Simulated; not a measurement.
## Calculated 139La NMR of the central transition for La2MgTiO6

Cell: a COD entry whose atoms were relaxed with PBE, the cell held.

Space group P2_1/c (No. 14); a = 5.5467, b = 5.5616, c = 9.6026 Å, β = 125.24°.

| site | Wyckoff | site symmetry | x | y | z |
| --- | --- | --- | --- | --- | --- |
| La | 4e | 1 | 0.7438 | 0.0339 | 0.7507 |
| Mg | 2c | -1 | 0.0000 | 0.0000 | 0.5000 |
| Ti | 2b | -1 | 0.5000 | 0.5000 | 0.5000 |
| O9 | 4e | 1 | 0.2623 | 0.2930 | 0.5416 |
| O13 | 4e | 1 | 0.3370 | 0.7814 | 0.5432 |
| O17 | 4e | 1 | 0.8234 | 0.4822 | 0.7434 |

One atom of each set is listed.

Computed with an electronic-structure code: DFT, PBE, plane waves and PAW, scalar-relativistic, 420 eV cutoff, Γ-centred 5×4×3 k-points, Fermi–Dirac smearing 0.02 eV.

139La has I = 7/2 and Q = 206.0 mb (Pyykkö 2018); at 21.1 T its Larmor frequency is ν₀ = 127.9 MHz (from the bare nuclear moment; shielding lowers the observed one by a per cent or two). Only the quadrupole interaction is simulated: positions count from each site's isotropic chemical shift, and shift anisotropy, dipolar and J coupling are left out.

Simulated pattern of one La site (static powder, Gaussian broadening 20 kHz):

offset (kHz), height and a bar:
```
   -315.0          0 
   -293.7         18 #####
   -272.3         46 ##############
   -251.0         51 ###############
   -229.6         55 #################
   -208.3         61 ##################
   -186.9         69 #####################
   -165.6         85 #########################
   -144.2        100 ##############################
   -122.9         79 ########################
   -101.5         69 #####################
    -80.2         64 ###################
    -58.8         61 ##################
    -37.5         60 ##################
    -16.1         60 ##################
      5.2         54 ################
     26.6         50 ###############
     47.9         55 #################
     69.3         68 ####################
     90.6         96 #############################
    112.0         73 ######################
    133.3         48 ##############
    154.7         17 #####
    176.1          0
```

Question: Which |C_Q| and η does the pattern imply?

Answer: The pattern spans 442 kHz before broadening and its centre of gravity is at -68.0 kHz, which fixes P_Q; the places of the horns and steps fix η. That gives P_Q = 58.4 MHz, |C_Q| = 57.4 MHz and η = 0.33. The sign of C_Q can't be read from the pattern.

At this cell the principal stresses reach 5 GPa in size with PBE, which can matter for small gradients. Without spin–orbit coupling (the program notes it for La) the gradients can shift by some per cent, and by up to a factor of two, as the program warns.

The relaxation (6 steps) took 2.5 min of wall time (2.4 min of CPU time) and 0.94 GiB at its peak, on 1 thread of Intel Xeon Platinum 8488C (Sapphire Rapids) (x86_64; 16 cores open to the job, memory cap 3.0 GiB, no GPU), a shared host with a load of 0.1 a core.
